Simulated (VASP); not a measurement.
# HfSiO4 (I4_1/amd) in VASP: notebook, part 3 of 3

VASP 6.6.1.

## (5) Single point, PBEsol

INCAR reads:

```
SYSTEM = HfSiO4
ALGO = Normal
EDIFF = 1E-6
ENCUT = 900
GGA = PS
ISIF = 2
ISMEAR = 0
LASPH = .True.
LCHARG = .False.
LREAL = .False.
LWAVE = .False.
NELM = 80
PREC = Accurate
SIGMA = 0.02
```

KPOINTS reads:

```
k-points
0
Gamma
  6 6 6
  0 0 0
```

POSCAR reads:

```
HfSiO4
1.0
   -3.2794400000      3.2794400000      2.9794000000
    3.2794400000     -3.2794400000      2.9794000000
    3.2794400000      3.2794400000     -2.9794000000
Hf Si O
2 2 8
Direct
    0.0000000000      0.0000000000      0.0000000000
    0.7500000000      0.2500000000      0.5000000000
    0.2500000000      0.7500000000      0.5000000000
    0.5000000000      0.5000000000      0.0000000000
    0.1321300000      0.3174500000      0.8146800000
    0.0674500000      0.7527700000      0.6853200000
    0.0674500000      0.3821300000      0.3146800000
    0.5027700000      0.3174500000      0.1853200000
    0.6825500000      0.4972300000      0.8146800000
    0.6178700000      0.9325500000      0.6853200000
    0.2472300000      0.9325500000      0.3146800000
    0.6825500000      0.8678700000      0.1853200000
```

Potentials or basis: VASP PAW PBE potentials, release 64 (Hf_pv, Si, O_h).

Command:

```bash
$ cat potpaw_PBE.64/Hf_pv/POTCAR potpaw_PBE.64/Si/POTCAR potpaw_PBE.64/O_h/POTCAR > POTCAR
$ mpirun -np 1 vasp_std > vasp.out
```

OUTCAR:

```text
SYSTEM = HfSiO4
   EDIFF = 1E-6
   ENCUT = 900
   GGA = PS
   ISIF = 2
   ISMEAR = 0
   LASPH = .True.
   LREAL = .False.
   NELM = 80
   PREC = Accurate

 ion  position               nearest neighbor table
   1  0.000  0.000  0.000-   7 2.10  10 2.10   6 2.10  11 2.10   5 2.25  12 2.25   8 2.25   9 2.25
                             4 2.98   4 2.98   2 3.60   2 3.60   2 3.60   2 3.60
   2  0.750  0.250  0.500-   5 2.10  12 2.10   9 2.10   8 2.10  10 2.25   7 2.25   6 2.25  11 2.25
                             3 2.98   3 2.98   1 3.60   1 3.60   1 3.60   1 3.60
   3  0.250  0.750  0.500-   6 1.63  11 1.63  10 1.63   7 1.63   2 2.98   2 2.98
   4  0.500  0.500  0.000-   8 1.63   9 1.63   5 1.63  12 1.63   1 2.98   1 2.98
   5  0.132  0.317  0.815-   4 1.63   2 2.10   1 2.25
   6  0.067  0.753  0.685-   3 1.63   1 2.10   2 2.25
   7  0.067  0.382  0.315-   3 1.63   1 2.10   2 2.25
   8  0.503  0.317  0.185-   4 1.63   2 2.10   1 2.25
   9  0.683  0.497  0.815-   4 1.63   2 2.10   1 2.25
  10  0.618  0.933  0.685-   3 1.63   1 2.10   2 2.25
  11  0.247  0.933  0.315-   3 1.63   1 2.10   2 2.25
  12  0.683  0.868  0.185-   4 1.63   2 2.10   1 2.25

  LATTYP: Found a body centered tetragonal cell.
 ALAT       =     6.5588800000
 C/A-ratio  =     0.9085087698

  Lattice vectors:

 A1 = (  -3.2794400000,   3.2794400000,   2.9794000000)
 A2 = (   3.2794400000,  -3.2794400000,   2.9794000000)
 A3 = (   3.2794400000,   3.2794400000,  -2.9794000000)

Analysis of symmetry for initial positions (statically):
=====================================================================
 Subroutine PRICEL returns:
 Original cell was already a primitive cell.

 Routine SETGRP: Setting up the symmetry group for a
 body centered tetragonal supercell.

 Subroutine GETGRP returns: Found 16 space group operations
 (whereof  8 operations were pure point group operations)
 out of a pool of 16 trial point group operations.

The static configuration has the point symmetry D_2d.
 The point group associated with its full space group is D_4h.

[... 159 lines left out ...]
   LHFCALC =     F    Hartree Fock is set to
   AEXX    =    0.0000 exact exchange contribution
   IVDW    =     0    specifies the selected vdW correction
   LEPSILON=     F    determine dielectric tensor
   LRPA    =     F    only Hartree local field effects (RPA)
 non-spin polarized calculation
 Gauss-broadening in eV      SIGMA  =   0.02
  energy-cutoff  :      900.00
  volume of cell :      128.17
 maximum number of plane-waves:      7915
 NGX is ok and might be reduce to    54
   NGX = 27   NGY = 27   NGZ = 27

 number of electron      75.9999989 magnetization

 Free energy of the ion-electron system (eV)
  ---------------------------------------------------
  ext. energy  EPLUGINS =         0.00000000
  ---------------------------------------------------
  free energy    TOTEN  =      -113.58546357 eV

  energy without entropy =     -113.58546357  energy(sigma->0) =     -113.58546357

 E-fermi :   3.8435     XC(G=0): -11.3941

 val. band max:        3.6932732375   @ k =   0.0000   0.0000   0.0000
 cond. band min:       9.0971194881   @ k =   0.5000   0.5000   0.0000
 fundamental gap:      5.4038462506
 Fermi energy:         3.8435087169

 k-point     1 :       0.0000    0.0000    0.0000
  band No.  band energies     occupation
      1     -25.4708      2.00000
      2     -25.4708      2.00000
      3     -25.3835      2.00000
      4     -25.3720      2.00000
      5     -25.2772      2.00000
      6     -25.2772      2.00000
[... 1141 lines left out ...]
     44      11.0065      0.00000
     45      11.6459      0.00000

 [... further k-points ...]
[... 5 lines left out ...]
  --------------------------------------------------------------------------------------
  -------------------------------------------------------------------------------------
  Total       -0.2832964     -0.2832964     -0.6045026      0.0000000     -0.0000000      0.0000000
  in kB       -3.5413054     -3.5413054     -7.5564978      0.0000000     -0.0000000      0.0000000
  external PRESSURE =      -4.8797029 kB  Pullay stress =       0.0000000 kB

 VOLUME and BASIS-vectors are now :
 -----------------------------------------------------------------------------
  energy-cutoff  :      900.00
  volume of cell :      128.17
      direct lattice vectors                 reciprocal lattice vectors
    -3.279440000  3.279440000  2.979400000     0.000000000  0.152465055  0.167819024
     3.279440000 -3.279440000  2.979400000     0.152465055  0.000000000  0.167819024
     3.279440000  3.279440000 -2.979400000     0.152465055  0.152465055  0.000000000

 POSITION                                       TOTAL-FORCE (eV/Angst)
 -----------------------------------------------------------------------------------
      0.00000      0.00000      0.00000         0.000000     -0.000000     -0.000000
      0.00000      3.27944      1.48970         0.000000     -0.000000     -0.000000
      3.27944      0.00000      1.48970         0.000000     -0.000000     -0.000000
      0.00000      0.00000      2.97940         0.000000     -0.000000     -0.000000
      3.27944      2.06395     -1.08778         0.000000      0.031491      0.015773
      4.49493      0.00000      0.40192        -0.031491     -0.000000      0.015773
      2.06395      0.00000      0.40192         0.031491     -0.000000      0.015773
      0.00000      1.21549      1.89162         0.000000     -0.031491      0.015773
      2.06395      3.27944      1.08778         0.031491     -0.000000     -0.015773
      3.27944      1.21549      2.57748         0.000000     -0.031491     -0.015773
      3.27944     -1.21549      2.57748         0.000000      0.031491     -0.015773
      1.21549     -0.00000      4.06718        -0.031491     -0.000000     -0.015773
 -----------------------------------------------------------------------------------
    total drift:                               -0.000000      0.000000     -0.000000

  FREE ENERGIE OF THE ION-ELECTRON SYSTEM (eV)
  ---------------------------------------------------
  free  energy   TOTEN  =      -113.5854635719 eV

  energy  without entropy=     -113.5854635719  energy(sigma->0) =     -113.58546357
```

stdout:

```text
POSCAR found type information on POSCAR HfSiO
 POSCAR found :  3 types and      12 ions
 scaLAPACK will be used
 -----------------------------------------------------------------------------
|                                                                             |
|                                                                             |
|     You enforced a specific xc type in the INCAR file but a different       |
|     I HOPE YOU KNOW WHAT YOU ARE DOING!                                     |
|                                                                             |
 -----------------------------------------------------------------------------

 LDA part: xc-table for (Slater+PW92), standard interpolation
 POSCAR, INCAR and KPOINTS ok, starting setup
 FFT: planning ... GRIDC
 FFT: planning ... GRID_SOFT
 FFT: planning ... GRID
 WAVECAR not read
 entering main loop
```

Wall time 3.8 min (1 thread of Intel Xeon 6975P-C (Granite Rapids), shared host); peak memory 0.61 GiB.

What came out:

| Property | Result |
| --- | --- |
| Free energy | -113.5855 eV |
| Pressure | -0.5 GPa |
| Largest force | 0.035 eV/Å |
| Band gap on the k mesh | 5.40 eV, indirect (least direct gap 5.77 eV) |

Forces on the atoms (eV/Å):
```
Hf   0.000  0.000  0.000
Hf   0.000  0.000  0.000
Si   0.000  0.000  0.000
Si   0.000  0.000  0.000
O    0.000  0.031  0.016
O   -0.031  0.000  0.016
O    0.031  0.000  0.016
O    0.000 -0.031  0.016
O    0.031  0.000 -0.016
O    0.000 -0.031 -0.016
O    0.000  0.031 -0.016
O   -0.031  0.000 -0.016
```

Caveat: the cutoff is under 1.25 times the usual one of these potentials, so pressure, stress and relaxed cells hold a basis-set (Pulay) error; the PAW data sets were made with another functional, which shifts forces and pressure a little; spin-orbit coupling is left out, which moves the levels of the heavy elements.

## (6) Single point, r2SCAN

INCAR reads:

```
SYSTEM = HfSiO4
ALGO = Normal
EDIFF = 1E-6
ENCUT = 520
ISIF = 2
ISMEAR = 0
LASPH = .True.
LCHARG = .False.
LMIXTAU = .True.
LREAL = .False.
LWAVE = .False.
METAGGA = R2SCAN
NELM = 80
PREC = Accurate
SIGMA = 0.02
```

KPOINTS is that of step 5.

POSCAR is that of step 5.

Potentials or basis: VASP PAW PBE potentials, release 64 (Hf_pv, Si, O).

Command:

```bash
$ cat potpaw_PBE.64/Hf_pv/POTCAR potpaw_PBE.64/Si/POTCAR potpaw_PBE.64/O/POTCAR > POTCAR
$ mpirun -np 1 vasp_std > vasp.out
```

Run time: 7.1 min. Hardware: 1 thread of Intel Xeon 6975P-C (Granite Rapids), shared host; peak memory 0.37 GiB.

It converged, with:

| Quantity | Value |
| --- | --- |
| Free energy | -197.6364 eV |
| Pressure | -0.3 GPa |
| Largest force | 0.419 eV/Å |
| Band gap on the k mesh | 6.08 eV, indirect (least direct gap 6.44 eV) |

Forces in eV/Å, atoms in the order of the input:
```
Hf   0.000  0.000  0.000
Hf   0.000  0.000  0.000
Si   0.000  0.000  0.000
Si   0.000  0.000  0.000
O    0.000  0.273  0.319
O   -0.273  0.000  0.319
O    0.273  0.000  0.319
O    0.000 -0.273  0.319
O    0.273  0.000 -0.319
O    0.000 -0.273 -0.319
O    0.000  0.273 -0.319
O   -0.273  0.000 -0.319
```

Stress tensor (GPa, compression positive):
```
-0.35  0.00  0.00
 0.00 -0.35  0.00
 0.00  0.00 -0.26
```

Levels at points of the mesh, in eV from the valence-band top:
```
           k point  band 35  band 36  band 37  band 38  band 39  band 40  band 41  band 42
(0.00, 0.00, 0.00)    -0.57    -0.57    -0.57     0.00     6.45     6.80     6.89     6.89
(0.50, 0.00, 0.00)    -0.95    -0.84    -0.27    -0.18     6.35     6.49     7.28     7.44
(0.50, 0.50, 0.00)    -0.94    -0.94    -0.62    -0.62     6.09     6.09     7.23     7.23
(0.50, 0.50, 0.50)    -1.12    -1.12    -0.88    -0.88     6.96     6.96     7.29     7.29
```

Caveat: the PAW data sets were made with another functional, which shifts forces and pressure a little; spin-orbit coupling is left out, which moves the levels of the heavy elements. r2SCAN opens gaps a little over a GGA but as a rule still falls short of measured ones.

## (7) Overview

| level | potentials or basis | k mesh | cutoff (eV) | smearing | gap on the mesh (eV) | pressure (GPa) | largest force (eV/Å) |
| --- | --- | --- | --- | --- | --- | --- | --- |
| PBEsol | VASP PAW PBE potentials, release 64 (Hf_pv, Si, O) | 6 × 6 × 6 | 700 | gaussian 0.02 eV | 5.40 | 0.0 | - |
| PBEsol | VASP PAW PBE potentials, release 64 (Hf_pv, Si, O) | 8 × 8 × 8 | 520 | gaussian 0.02 eV | 5.40 | 0.3 | 0.01 |
| PBEsol | VASP PAW PBE potentials, release 64 (Hf_pv, Si, O) | 6 × 6 × 6 | 520 | gaussian 0.5 eV | 5.40 | 0.3 | 0.01 |
| PBEsol | VASP PAW PBE potentials, release 64 (Hf_pv, Si, O_h) | 6 × 6 × 6 | 900 | gaussian 0.02 eV | 5.40 | -0.5 | 0.04 |
| r2SCAN | VASP PAW PBE potentials, release 64 (Hf_pv, Si, O) | 6 × 6 × 6 | 520 | gaussian 0.02 eV | 6.08 | -0.3 | 0.42 |

Alike in all rows: task single point; no spin polarisation; cell as given.

Caveats: the PAW data sets were made with another functional, which shifts forces and pressure a little; spin-orbit coupling is left out, which moves the levels of the heavy elements; the cutoff is under 1.25 times the usual one of these potentials, so pressure, stress and relaxed cells hold a basis-set (Pulay) error (some runs).

Total energies depend on the potentials used, so only differences within one code and one set of settings carry meaning.
